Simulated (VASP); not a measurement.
# Cutoff of the last step (eV), with NGX, NGY, NGZ typed as the potential's grid for one kind of calculation, change of the fundamental gap at 300 K against zero-point change of the fundamental gap

VASP 6.6.1, gap renormalisation by electron-phonon coupling. Wanted: zero-point change of the fundamental gap within 12 %; change of the fundamental gap at 300 K within 12 %.

Each entry is the loosest tested value from which on all tighter ones lie within half of the tolerance of the tightest run of that material's series.

| Material | Functional | Zero-point change of the fundamental gap: cutoff of the last step (eV), with NGX, NGY, NGZ typed as the potential's grid | Change of the fundamental gap at 300 K: cutoff of the last step (eV), with NGX, NGY, NGZ typed as the potential's grid |
|---|---|---|---|
| Si (Fd-3m) | PBEsol | 200 | > 280 |
| GaP (F-43m) | LDA | ≤ 200 | 290 |
| BN (F-43m) | PBE | ≤ 280 | 340 |
| SiC (P6_3mc) | PBE | 340 | 340 |
| MgO (Fm-3m) | LDA | 340 | 400 |
| SiC (F-43m) | PBEsol | 460 | 460 |
| C (Fd-3m) | PBEsol | 460 | 460 |

A ≤ means that even the loosest run tried was enough; a > means that the value before the tightest run was still off, so the need isn't settled.

In 4 of the 7 materials the change of the fundamental gap at 300 K asks for a tighter value than the zero-point change of the fundamental gap, and in 3 both need the same.

Cost: 7 timed runs behind this (inputs of 2 to 4 atoms) took 63 min to 12 h of wall time each (median 5.2 h), on 8 MPI ranks of various AMD EPYC and Intel Xeon processors. Launch command: `mpirun -np 8 vasp_std > vasp.out`. The hosts were shared with other jobs.
